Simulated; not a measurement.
# Nuclear-site quantities of NbRu as the cell is scaled

```
Nb Ru
1.0
     3.00000    0.00000    0.00000
     0.00000    3.00000    0.00000
     0.00000    0.00000    3.38000
Nb Ru
1 1
Direct
  0.00000 0.00000 0.00000
  0.50000 0.50000 0.50000
```

Atoms are numbered in the order listed.

Conventional cell: a = 3.000 Å, b = 3.000 Å, c = 3.380 Å, α = 90.00°, β = 90.00°, γ = 90.00°. Around Nb (atom 1) lie 8 Ru at 2.71 Å and 4 Nb at 3.00 Å. Ru (atom 2) is surrounded by 8 Nb at 2.71 Å and 4 Ru at 3.00 Å.

The cell is COD entry 1538200, as deposited and not checked against the literature; nothing was relaxed.

Spin polarisation is left out, and whether a magnetic state lies lower isn't shown here.

These are results of an electronic-structure code, DFT, PBEsol, all-electron PAW with datasets made for the crystal, scalar-relativistic, not measurements.

The runs use a Γ-centred 11×11×10 k mesh, Fermi–Dirac smearing of 0.05 eV, cutoff 260 eV (chosen by the program for this cell), no spin polarisation.

The contact density is the mean electron density over the nuclear volume; its changes set Mössbauer isomer shifts. Changes below are taken from the unscaled cell, where it is 540109 e/Å³ at Nb1, 718416 e/Å³ at Ru2.

Volumes at which the program chose other datasets or cutoffs are left out.

| V/V(cell) | P (GPa) | Δρ(0) Nb1 (e/Å³) | Δρ(0) Ru2 (e/Å³) |
| --- | --- | --- | --- |
| 0.9800 | 10.3 | 0.80 | 1.68 |
| 0.9900 | 7.4 | ? | 0.84 |
| 1.0000 | 4.6 | 0.00 | 0.00 |
| 1.0100 | 1.9 | -0.40 | ? |
| 1.0200 | -0.6 | -0.78 | -1.64 |
| 1.0400 | -5.3 | -1.54 | -3.25 |
| 1.0600 | -9.5 | ? | -4.79 |

(1) What belongs in the row "0.9900", column "Δρ(0) Nb1 (e/Å³)"?

(2) Fill in "Δρ(0) Ru2 (e/Å³)" for the row "1.0100".

(3) Give the missing entry: row "1.0600", column "Δρ(0) Nb1 (e/Å³)".

The datasets are made afresh for each cell, so very small changes are uncertain.

Results:

(1) 0.40.

(2) -0.83.

(3) -2.28.

Cost: 7 timed runs behind this (inputs of 2 atoms) took 12 to 22 s of wall time each (median 16 s), on one thread of Arm Neoverse V1 or Intel Xeon 6975P-C (Granite Rapids). Launch command: `dft run input.yaml --threads 1 --pin off --max-ram 3072MiB --backend cpu --events-out ev --progress --plain --runs-dir out`. The hosts were shared, so the times are rough. The program was a development build.
